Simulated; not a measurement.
# ZrH: straining the crystal, biaxial strain in the a-b plane

An exercise on one series of results from a longer session: the logs are not shown, and one member is left open.

Method: DFT r2SCAN, scalar-relativistic, plane waves, PAW.

2 further runs of the same task are left out: 2 set aside as unsound or not needed.

## The system as given

It takes space group P4_2/mmc (No. 131, tetragonal). The conventional cell has a = 3.243 Å, b = 3.243 Å, c = 4.982 Å, α = 90.00°, β = 90.00°, γ = 90.00°. Around Zr (site symmetry mmm) lie 4 H at 2.04 Å. H (site symmetry -4m2) is surrounded by 4 Zr at 2.04 Å.

Coordinates:

```xyz
4
Lattice="3.2430 0.0000 0.0000 0.0000 3.2430 0.0000 0.0000 0.0000 4.9825" Properties=species:S:1:pos:R:3 pbc="T T T"
Zr    0.0000    1.6215    0.0000
Zr    1.6215    0.0000    2.4912
H     0.0000    0.0000    3.7369
H     0.0000    0.0000    1.2456
```

This cell was relaxed beforehand with the same method: volume 13.10 Å³/atom, gap on the mesh none (metal).

Set-up of the first run:

The input, input.yaml:

```yaml
crystal:
  lattice:
    - [3.2429781961, 0.0, 0.0]
    - [0.0, 3.2429781961, 0.0]
    - [0.0, 0.0, 4.98249416]
  atoms:
    - { symbol: Zr, position: [0.0, 0.5, 0.0] }
    - { symbol: Zr, position: [0.5, 0.0, 0.5] }
    - { symbol: H, position: [0.0, 0.0, 0.75] }
    - { symbol: H, position: [0.0, 0.0, 0.25] }
basis:
  ecutwfc: 500
kpoints:
  mp_grid: { grid: [16, 16, 10] }
hamiltonian:
  xc: r2scan
scf:
  occupations: { method: gaussian, width: 0.1 }
output:
  forces: true
  stress: true
  eigenvalues: true
```

Run with:

```sh
dft run input.yaml --threads 1 --pin off --max-ram 2560MiB --backend cpu --events-out ev --progress --plain --runs-dir out
```

Among the steps run: The unstrained reference; At -1.0 %; Strain +1.0 %; Strain -2.0 %; The cell strained by +2.0 %; The cell strained by -3.0 %; At +3.0 %.

One table of the session follows, with a row left open; its other results are not shown here.

Lengths are those of the vectors of the cell that was run; stresses in GPa:

```
strain (%)  ΔE (meV/atom)  a (Å)  b (Å)  c (Å)
      -3.0           12.7  3.146  3.146  5.123
      -2.0            5.3  3.178  3.178  5.078
      -1.0            1.2  3.211  3.211  5.032
      +0.0            0.0  3.243  3.243  4.982
      +1.0              ?      ?      ?      ?
      +2.0            4.3  3.308  3.308  4.876
      +3.0            9.4  3.340  3.340  4.821
```

Estimate the missing values for strain (%) = +1.0.

Worked estimate for «ΔE (meV/atom)». A straight line through the neighbours (0.0, 0.0) and (2.0, 4.3) gives 0.0 + (4.3 − 0.0) × (1.0 − 0.0) / (2.0 − 0.0) = 2.1; a parabola fitted to 4 rows on both sides gives 1.1.

**Answer.** ΔE (meV/atom): 1.2; a (Å): 3.275; b (Å): 3.275; c (Å): 4.931. In «ΔE (meV/atom)» the line misses by +0.9 and the parabola by -0.1.

ΔE is over the unstrained cell. Stress in GPa, positive in compression, on the Cartesian axes of the input. 

Wall times with 4 atoms in the input: r2SCAN single point, 33 s; r2SCAN cell relaxation (7 runs), 1.7 to 3.1 min each. They ran on one thread of Arm Neoverse V1. The times give a sense of scale, and aren't a controlled comparison. The hosts were shared with other jobs. The program was a development build.
